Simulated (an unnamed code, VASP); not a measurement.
# BP in VASP and in the unnamed code

Contents of INCAR:

```
  PREC = Accurate
  ENCUT = 520
  EDIFF = 1E-7
  ISMEAR = 0
  SIGMA = 0.02
  LREAL = F
  LASPH = T
  NELM = 100
  ALGO = Normal
  ISIF = 2
  LWAVE = F
  LCHARG = T
  GGA = PS
  LELF = T
  LVHAR = T
  NBANDS = 11
```

File KPOINTS:

```
regular mesh
0
Gamma
  9 9 10
```

Contents of POSCAR:

```
BP
1.0
    3.0806203107      0.0000000001     -0.0000179702
   -1.5403101553      2.6678954484      0.0000179701
    1.5402942439     -0.8892892963      2.6318494877
B P
1 1
Direct
   -0.0015565576      0.0015565576      0.0046703762
    0.7515565576      0.2484434424      0.7453296238
```

Input for the unnamed code:

```yaml
crystal:
  lattice:
    - [3.0806203107, 1.0e-10, -1.79702e-05]
    - [-1.5403101553, 2.6678954484, 1.79701e-05]
    - [1.5402942439, -0.8892892963, 2.6318494877]
  atoms:
    - { symbol: B, position: [-0.0015565576, 0.0015565576, 0.0046703762] }
    - { symbol: P, position: [0.7515565576, 0.2484434424, 0.7453296238] }
basis:
  ecutwfc: 420
kpoints:
  mp_grid: { grid: [9, 9, 10] }
  band_path: { path: [VBM, CBM], npoints: 2 }
hamiltonian:
  xc: pbesol
scf:
  occupations: { method: gaussian, width: 0.02 }
output:
  forces: true
  stress: true
  eigenvalues: true
```

Change from the starting cell: band edges of the strained film's bulk.

Alike in both runs: task single point; functional PBEsol; k mesh 9 × 9 × 10; occupations gaussian, width 0.02 eV; no spin polarisation.

|  | VASP | unnamed code |
| --- | --- | --- |
| version | VASP 6.6.1 | unnamed code |
| potentials or method | VASP PAW PBE potentials, release 64 (B, P) | scalar-relativistic, plane waves, PAW |
| plane-wave cutoff (eV) | 520 | 420 |
| valence electrons in the cell | 8 | 8 |

```tsv
	VASP	unnamed code	unnamed code less VASP
gap on the k mesh at the Fermi level (eV)	0.70	0.70	+0.007
least direct gap on the mesh (eV)	2.70	2.71	+0.008
pressure (GPa)	12.8	12.7	-0.11
largest component of the traceless stress (GPa)	12.79	12.74	-0.057
```

The unnamed code warned: «near_symmetry_operations_not_taken».

Caveats: the PAW data sets were made with another functional, which shifts forces and pressure a little (VASP); an odd mesh through Γ misses points on the zone boundary, where band edges often lie.

How long it took:

- unnamed code: 5.7 s of wall time on 2 threads (processor not recorded), started by `dft run input.yaml --threads 2 --pin off --max-ram 6144MiB --backend cpu --events-out ev --progress --plain --runs-dir out`.

Each time is that of a single run on a host shared with other jobs, which can slow it. A run may also have computed things that aren't shown. The unnamed code was a development build.
